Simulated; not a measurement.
## Response of Rb to small distortions

```yaml
crystal:
  lattice:
    - [-2.95451, 2.95451, 2.73085]
    - [2.95451, -2.95451, 2.73085]
    - [2.95451, 2.95451, -2.73085]
  atoms:
    - { symbol: Rb, position: [0.00000, 0.00000, 0.00000] }
```

The conventional cell has a = 5.909 Å, b = 5.909 Å, c = 5.462 Å, α = 90.00°, β = 90.00°, γ = 90.00°.

Structure from Materials Project entry mp-639755 (possibly hypothetical), not relaxed further.

Method: DFT, r2SCAN, all-electron LAPW, scalar-relativistic.

Numerical set-up: a Γ-centred 10×10×10 k mesh, Fermi–Dirac smearing of 0.08 eV, basis error target 0.5 meV/atom, no spin polarisation.

The unchanged cell is at -0.01 GPa, so energy changes include a term −P ΔV where the volume moves.

In a metal, stresses and small energies carry noise from the k mesh.

x, y and z are the Cartesian axes of the cell as listed; fractional coordinates follow a strain, and an engineering shear is twice the off-diagonal strain component.

With equal xy, yz and zx engineering shear strains of +3 %: energy change +1 meV/atom; stress change (xx, yy, zz, yz, xz, xy) 0.00, 0.00, 0.00, -0.04, -0.04, -0.06 GPa, compression positive.

Question: With this change (x and y strained by +2 %, z held), what becomes of the energy and stress?

Answer: Energy change +2 meV/atom; stress change (xx, yy, zz, yz, xz, xy) -0.10, -0.10, -0.08, 0.00, 0.00, 0.00 GPa, compression positive.

Cost: 3 timed runs behind this took 4.9 to 13 s of wall time each, on one thread of Intel Xeon Platinum 8259CL (Skylake/Cascade Lake), where recorded. Some hosts were shared, so the times are rough. The program was a development build.
